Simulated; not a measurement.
A 10-atom cell of CdCO3 started from a crystallographic database, relaxed with r2SCAN: the symmetry is R-3c (No. 167, trigonal); a = 4.945 Å, c = 16.300 Å in the conventional setting, 11.50 Å³ an atom. Cd has 6 O at 2.30 Å; C has 3 O at 1.29 Å; O has 1 C at 1.29 Å and 2 Cd at 2.30 Å. The primitive cell holds 10 atoms in 115.05 Å³. The values are computed, spin-unpolarised, and not measurements.

Computed values: PBE gives a gap of 2.88 eV and PBE0 (25 % exact exchange) 5.49 eV; one over PBE's mean ε∞ is 0.299. HSE06 (4×4×4) gives a least gap of 4.74 eV and a least direct gap of 5.62 eV. PBEsol's static dielectric constant, on its own cell and averaged over directions, is 10.4.

Taking the gap as linear in the share of unscreened exchange, estimate the gap of the hybrid whose share is 1/ε∞.
The slope is (5.49 − 2.88)/0.25 = 10.44 eV per unit share, so E_g ≈ 2.88 + 10.44 × 0.299 = 6.00 eV. The run with that share gives 6.02 eV (4×4×4 mesh), +0.02 eV from the straight line.

At what wavelength does absorption set in by HSE06, excitons left aside?
λ = 1239.84 eV nm/E: 262 nm for the least gap, where it needs phonons and is weak, and 221 nm for direct transitions. That lies in the ultraviolet, so by this gap the crystal is transparent to visible light.

As a gate dielectric 5 nm thick, what equivalent oxide thickness and capacitance would it have, with 3.9 for amorphous SiO₂?
EOT = t × 3.9/κ = 5 × 3.9/10.4 = 1.88 nm; C/A = ε₀κ/t = 8.854 × 10.4/5 = 18.4 fF/µm². This takes the ideal crystal's mean κ, without interface layers; the tensor is anisotropic (10.1, 10.1, 11.2), so an oriented film differs.

The runs are scalar-relativistic, without spin-orbit coupling.

The meshes of the hybrids are coarse, so their gaps aren't converged to the digits shown.

The PAW potentials are those of the set soft_1; totals can't be set beside those of other sets.

Timing: 10 timed runs behind this took 2.7 s to 3.4 min of wall time each (median 33 s), on 4 threads of Intel Xeon 6975P-C (Granite Rapids). Of these: PBE band structure (10 atoms), 4.2 s; PBEsol relaxation (10 atoms), 12 s; PBE relaxation (10 atoms), 16 s; HSE06 single point (10 atoms), 71 s; PBE0 single point (10 atoms), 82 s; PBEsol phonon run, 3.4 min. Launch command: `dft run input.yaml --threads 4 --pin off --max-ram 7372MiB --backend cpu --events-out ev --progress --plain --runs-dir out`. This isn't a like-for-like benchmark. The hosts were shared, and the program was a development build.
